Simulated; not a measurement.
**Polymorphs of Ta₂Si**

Method: DFT PBE, scalar-relativistic, plane waves, PAW. All cells share a 420 eV cutoff and Γ-centred k meshes spaced at most 0.3 Å⁻¹ (0.19 for metals, 2π included).

These are static lattice energies at zero pressure. The comparison covers the computed candidates alone. The k mesh leaves about 4 meV/atom of noise in metals. Spin–orbit coupling is left out. No run is spin-polarised.

```json
{"#": "1", "started from": "database cell", "space group": "I4/mcm (No. 140)", "atoms": "6", "V (Å³/atom)": "16.2", "ΔE (meV/atom)": "0", "gap on mesh (eV)": "0.00", "rattle test": "-"}
{"#": "2", "started from": "fluorite type", "space group": "Fm-3m (No. 225)", "atoms": "3", "V (Å³/atom)": "18.4", "ΔE (meV/atom)": "634", "gap on mesh (eV)": "0.00", "rattle test": "returns"}
{"#": "3", "started from": "ThSi2 type, changed", "space group": "I4_1/amd (No. 141)", "atoms": "6", "V (Å³/atom)": "17.0", "ΔE (meV/atom)": "673", "gap on mesh (eV)": "0.00", "rattle test": "-"}
{"#": "4", "started from": "cubic Laves (C15) type", "space group": "Fd-3m (No. 227)", "atoms": "6", "V (Å³/atom)": "18.5", "ΔE (meV/atom)": "1157", "gap on mesh (eV)": "0.00", "rattle test": "-"}
```

The lowest structure: Space group I4/mcm (No. 140), tetragonal, a = 6.193 Å, c = 5.083 Å. Ta is coordinated by 4 Si at 2.64 Å, 3 Ta at 2.86–2.96 Å and 8 Ta at 3.25–3.28 Å; around Si lie 2 Si at 2.54 Å and 8 Ta at 2.64 Å. Its energy against the elements is -0.56 eV/atom. Formation energies are uncorrected and refer to the lowest elemental structures computed at the same level.

Space group I4/mcm (No. 140). a = 6.193 Å, b = 6.193 Å, c = 5.083 Å, α = 90.00°, β = 90.00°, γ = 90.00°
```json
{"atom": "Ta", "site": "8h", "symmetry": "m.2m", "x": "0.3367", "y": "0.1633", "z": "0.5000"}
{"atom": "Si", "site": "4a", "symmetry": "422", "x": "0.0000", "y": "0.0000", "z": "0.2500"}
```

The second: Space group Fm-3m (No. 225), cubic, a = 6.046 Å. Around Ta lie 4 Si at 2.62 Å and 6 Ta at 3.02 Å; Si has 8 Ta at 2.62 Å.

Cost: 9 of the runs behind this took 1.4 s to 6.6 min of wall time each (median 31 s), on 1 to 4 threads of various Arm Neoverse and Intel Xeon processors (where recorded). Some hosts were shared with other jobs. The program was a development build.
